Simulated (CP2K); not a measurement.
Crystal: TlI.

```
Tl I
1.0
     4.19800    0.00000    0.00000
     0.00000    4.19800    0.00000
     0.00000    0.00000    4.19800
Tl I
1 1
Direct
  0.00000 0.00000 0.00000
  0.50000 0.50000 0.50000
```

Base run:

```yaml
Program: CP2K 2026.2
Functional: PBE
Potentials_or_basis: POTENTIAL_UZH Tl GTH-PBE0-q13, I GTH-PBE0-q7; DZVP-MOLOPT-SR-GTH basis
Density_cutoff: 6123 eV
k_mesh: 6 × 6 × 6
Occupations: fermi-dirac, width 0.05 eV
Spin: no spin polarisation
```

Its results: band gap on the k mesh 1.73 eV, indirect (least direct gap 2.00 eV); pressure 1.9 GPa.

**Question.** The run is repeated on the same cell with these changes: potentials or basis from POTENTIAL_UZH Tl GTH-PBE0-q13, I GTH-PBE0-q7; DZVP-MOLOPT-SR-GTH basis to GTH_POTENTIALS Tl GTH-PBE-q13, I GTH-BLYP-q7; DZVP-MOLOPT-SR-GTH basis; potentials from Tl GTH-PBE0-q13 of POTENTIAL_UZH, I GTH-PBE0-q7 of POTENTIAL_UZH to Tl GTH-PBE-q13 of GTH_POTENTIALS, I GTH-BLYP-q7 of GTH_POTENTIALS. What comes out?

**Answer.** Band gap on the k mesh 1.57 eV, indirect (least direct gap 1.93 eV); pressure 1.6 GPa.

Caveats: spin-orbit coupling is left out, which as a rule narrows the gap of such compounds by several tenths of an eV; the basis of atomic orbitals isn't converged, which shifts pressures, moduli and gaps; the potentials were made for another functional, which shifts forces and pressure (some runs).

A k mesh can miss the band edges.

Run times: of two timed runs behind this (PBE single point; inputs of 2 atoms), the shorter took 29 s of wall time and the longer 30 s, on one thread of Intel Xeon Platinum 8488C (Sapphire Rapids). Launch command: `OMP_NUM_THREADS=1 cp2k.psmp -i tli_scf.inp -o tli_scf.out`. The hosts were shared with other jobs, which can slow a run.
